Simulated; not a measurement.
Input and command of a plane-wave DFT calculation:

```yaml
crystal:
  lattice:
    - [-3.4467482844, 0.0, 0.0]
    - [-1.7233741422, -2.9849715747, 0.0]
    - [0.0, 0.0, 11.7348427754]
  atoms:
    - { symbol: In, position: [0.0, 0.0, 0.3412051349] }
    - { symbol: In, position: [0.3333333333, 0.3333333333, 0.5894694798] }
    - { symbol: In, position: [0.3333333333, 0.3333333333, 0.0927491117] }
    - { symbol: Ga, position: [0.0, 0.0, 0.8175408644] }
    - { symbol: "N", position: [0.0, 0.0, 0.6530811902] }
    - { symbol: "N", position: [0.0, 0.0, 0.1578392335] }
    - { symbol: "N", position: [0.3333333333, 0.3333333333, 0.8646660509] }
    - { symbol: "N", position: [0.3333333333, 0.3333333333, 0.4060728872] }
basis:
  ecutwfc: 420
kpoints:
  mp_grid: { grid: [13, 13, 4] }
hamiltonian:
  xc: pbesol
scf:
  occupations: { method: gaussian, width: 0.15 }
output:
  forces: true
  stress: true
  eigenvalues: true
  write_density: true
  write_potential: true
  elf: true
  volumetric_format: npy
```

```bash
dft run input.yaml --threads 2 --pin off --max-ram 5120MiB --backend cpu --events-out ev --progress --plain --runs-dir out
```

Processor: Oxide Virtual Turin-like Processor (Zen 5), 2 threads, on a host shared with other jobs.

Q: How long does it run, and how much memory does it take?

A: About 21 s on 2 threads of Oxide Virtual Turin-like Processor (Zen 5), on a shared host, peak memory 0.63 GiB. It solves 44 bands at 77 k points (the mesh reduced by symmetry) with about 2331 plane waves, in 9 SCF iterations.
